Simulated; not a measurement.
**Calculated 113In nuclear quadrupole resonance for CdIn2Se4**

Cell: a Materials Project structure (computed, not necessarily an observed phase), atoms as given.

Space group Fd-3m:1 (No. 227); a = 11.5765 Å.

| site | Wyckoff | site symmetry | x | y | z |
| --- | --- | --- | --- | --- | --- |
| Cd | 8a | -43m | 0.5000 | 0.5000 | 0.0000 |
| In | 16d | .-3m | 0.1250 | 0.3750 | 0.8750 |
| Se | 32e | .3m | 0.3655 | 0.3655 | 0.8655 |

One atom of each set is listed; the run and its k-mesh use a cell of 14 atoms with edges of 8.19, 8.19, 8.19 Å.

Method: Kohn–Sham DFT, PBE, plane waves and PAW, scalar-relativistic, 420 eV cutoff, Γ-centred 5×5×5 k-points, Fermi–Dirac smearing 0.05 eV.

113In: I = 9/2, Q = 761.0 mb (year-2017 value). Static lattice, zero field.

(1) Predict the zero-field 113In lines of each site.

(2) And for ¹¹⁵In (I = 9/2, Q = 772.0 mb) on In?

Results:

(1) For I = 9/2 and η = 0 the lines are |C_Q|/24 times 1, 2, 3 and 4; η shifts the lowest up most.

```
site  atoms  V_zz (10²¹ V/m²)  C_Q (MHz)     η  line frequencies (MHz)
  In      4             -1.49      -27.3  0.00  1.14, 2.28, 3.42, 4.56
```

(2) C_Q scales with Q to -27.7 MHz, with lines at 1.16, 2.31, 3.47, 4.62 MHz.

An axis of threefold or higher order runs through In, so V_zz lies along it and η is zero.

The run finds no gap above 0.1 eV (a metal, or nearly one), so the gradients can move by 10 % or more with the k-mesh. Without spin–orbit coupling (the program notes it for In) the gradients can shift by some per cent, and by up to a factor of two, as the program warns. Semilocal functionals make gaps too small and can close them, so the real compound need not be a metal.

The run took 39 s of wall time (39 s of CPU time) and 0.98 GiB at its peak, on 1 thread of Arm Neoverse V2 (aarch64; 8 cores open to the job, memory cap 2.5 GiB, no GPU), a shared host with a load of 0.5 a core.
